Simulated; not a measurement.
# Eigenvalues along a path: YRh

```yaml
crystal:
  lattice:
    - [2.79143, 0.00000, 0.00000]
    - [0.00000, 2.79143, 0.00000]
    - [0.00000, 0.00000, 2.79143]
  atoms:
    - { symbol: Y, position: [0.50000, 0.50000, 0.50000] }
    - { symbol: Rh, position: [0.00000, 0.00000, 0.00000] }
```

The base volume is that of a database entry, so it needn't be at zero pressure; the structure needn't be the stable phase, at rest or compressed.

Computed with an electronic-structure code; functional PBE, scalar-relativistic. Settings: a Γ-centred 11×11×11 k mesh, Fermi–Dirac smearing of 0.05 eV, no spin polarisation. Methods: LAPW: all electrons, basis error target 1 meV/atom.

This run: volume at 0.55 of the series' base cell.

Path points, in fractions of the reciprocal vectors: Γ (0.000, 0.000, 0.000), X (0.000, 0.500, 0.000), M (0.500, 0.500, 0.000), R (0.500, 0.500, 0.500). The distance column jumps between branches of the path. Levels in eV from the Fermi level; bands 23 to 36, counted from the lowest band of the run. The gap is zero, the pressure 246.5 GPa.

```
# k(1/Å) point b23 b24 b25 b26 b27 b28 b29 b30 b31 b32 b33 b34 b35 b36
0.000 Γ -21.41 -21.41 -21.41 -9.30 -9.30 -6.50 -3.97 -3.97 -3.97 2.64 2.64 9.60 9.60 9.60
0.188 - -21.68 -21.42 -21.42 -9.20 -9.00 -6.21 -3.97 -3.97 -3.92 2.28 2.81 8.43 8.43 9.38
0.375 - -22.34 -21.44 -21.44 -8.93 -8.19 -5.41 -3.93 -3.93 -3.79 1.34 3.28 6.54 6.54 8.82
0.563 - -23.15 -21.46 -21.46 -8.49 -7.05 -4.38 -3.85 -3.85 -3.59 0.12 3.92 4.79 4.79 8.09
0.750 - -23.89 -21.49 -21.49 -7.96 -5.73 -3.70 -3.70 -3.43 -3.38 -1.09 3.36 3.36 4.19 7.40
0.938 - -24.39 -21.50 -21.50 -7.45 -4.53 -3.53 -3.53 -3.22 -2.80 -2.04 2.39 2.39 3.69 6.91
1.125 X -24.57 -21.51 -21.51 -7.23 -3.99 -3.45 -3.45 -3.15 -2.59 -2.42 2.04 2.04 3.30 6.73
1.313 - -24.51 -21.68 -21.48 -7.18 -4.25 -4.06 -3.69 -3.53 -2.02 -1.65 1.32 2.60 4.27 6.94
1.501 - -24.34 -22.10 -21.39 -7.19 -5.24 -4.33 -4.28 -4.06 -0.78 -0.35 0.60 3.92 5.57 7.48
1.688 - -24.10 -22.64 -21.26 -7.54 -6.08 -5.14 -5.02 -3.60 0.25 0.82 1.22 5.56 6.39 8.11
1.876 - -23.85 -23.13 -21.12 -8.10 -6.71 -5.78 -5.70 -2.70 0.18 2.19 3.27 6.36 7.23 8.67
2.063 - -23.66 -23.47 -21.02 -8.57 -7.10 -6.19 -6.17 -1.80 0.35 3.40 4.86 5.67 8.60 9.04
2.251 M -23.59 -23.59 -20.98 -8.74 -7.23 -6.33 -6.33 -1.44 0.53 4.04 5.21 5.21 9.17 9.17
2.516 - -23.59 -23.48 -21.05 -8.41 -6.98 -6.20 -5.87 -2.12 0.06 3.13 5.14 5.25 7.96 9.12
2.781 - -23.49 -23.16 -21.21 -7.74 -6.41 -5.81 -4.67 -3.72 -0.79 2.22 3.59 4.57 5.78 9.01
3.047 - -23.12 -22.67 -21.36 -7.60 -5.87 -5.65 -5.25 -3.42 -1.47 1.65 2.55 3.60 4.38 8.95
3.312 - -22.45 -22.10 -21.42 -8.30 -7.47 -5.41 -4.64 -3.18 -3.10 1.61 2.98 4.44 5.08 9.07
3.577 - -21.74 -21.61 -21.42 -9.02 -8.80 -5.97 -4.16 -3.93 -3.69 2.23 2.71 7.49 7.55 9.38
3.843 Γ -21.41 -21.41 -21.41 -9.30 -9.30 -6.50 -3.97 -3.97 -3.97 2.64 2.64 9.60 9.60 9.60
4.167 - -21.78 -21.62 -21.62 -8.72 -8.72 -5.74 -4.16 -4.16 -3.41 2.42 2.42 6.24 8.28 8.28
4.492 - -22.39 -22.13 -22.13 -7.31 -7.31 -4.65 -4.56 -4.56 -2.62 2.47 2.47 3.85 6.23 6.23
4.817 - -22.77 -22.77 -22.76 -6.05 -6.05 -5.35 -4.43 -4.43 -2.60 3.41 3.41 4.40 4.40 6.66
5.142 - -23.37 -23.37 -23.11 -6.37 -5.44 -5.44 -3.48 -3.48 -1.71 1.93 1.93 6.19 6.19 10.73
5.467 - -23.80 -23.80 -23.66 -5.40 -4.48 -4.48 -2.87 -2.87 -1.61 -0.13 -0.13 9.24 9.24 10.71
5.792 R -23.96 -23.96 -23.96 -3.35 -3.35 -3.35 -3.04 -3.04 -3.04 -1.30 -1.30 9.41 11.10 11.10
6.057 - -23.92 -23.83 -23.72 -4.87 -4.70 -3.90 -3.42 -2.31 -1.58 -0.77 -0.35 9.31 10.31 10.34
6.322 - -23.86 -23.44 -23.10 -6.15 -5.81 -5.09 -3.61 -2.50 -0.27 0.17 0.99 6.26 8.93 12.49
6.588 - -23.93 -22.86 -22.38 -6.50 -6.24 -6.05 -3.81 -2.93 0.24 0.78 1.92 3.22 8.07 11.29
6.853 - -24.18 -22.23 -21.85 -6.72 -5.82 -5.77 -3.91 -3.34 -0.28 0.57 1.15 2.22 7.74 8.39
7.118 - -24.45 -21.71 -21.58 -7.10 -4.66 -4.42 -3.76 -3.53 -1.45 -1.44 1.49 2.13 5.25 7.12
7.383 X -24.57 -21.51 -21.51 -7.23 -3.99 -3.45 -3.45 -3.15 -2.59 -2.42 2.04 2.04 3.30 6.73
8.975 R -23.96 -23.96 -23.96 -3.35 -3.35 -3.35 -3.04 -3.04 -3.04 -1.30 -1.30 9.41 11.10 11.10
9.163 - -23.94 -23.94 -23.80 -4.22 -4.22 -3.93 -3.54 -1.96 -1.96 -1.31 -0.69 9.86 9.86 11.06
9.350 - -23.87 -23.87 -23.32 -5.39 -5.02 -5.02 -4.11 -1.34 -0.55 -0.55 0.00 7.82 10.95 11.14
9.538 - -23.78 -23.78 -22.62 -6.75 -5.62 -5.62 -5.00 -1.37 0.36 1.03 1.03 6.10 10.81 13.01
9.725 - -23.68 -23.68 -21.85 -7.82 -6.04 -6.03 -6.03 -1.41 0.49 2.71 2.71 4.91 10.68 11.79
9.913 - -23.62 -23.62 -21.22 -8.51 -6.90 -6.26 -6.26 -1.43 0.53 4.25 4.34 4.34 10.09 10.09
10.101 M -23.59 -23.59 -20.98 -8.74 -7.23 -6.33 -6.33 -1.44 0.53 4.04 5.21 5.21 9.17 9.17
```

The run behind this (2 atoms in its input) needed 26 s of wall time on one thread of AMD EPYC 7B13 (Zen 3), with a peak memory of 0.44 GiB. Command: `dft run input.yaml --threads 1 --pin off --max-ram 2048MiB --backend cpu --events-out ev --progress --plain --runs-dir out`. The host was shared, so the time is rough. The program was a development build.
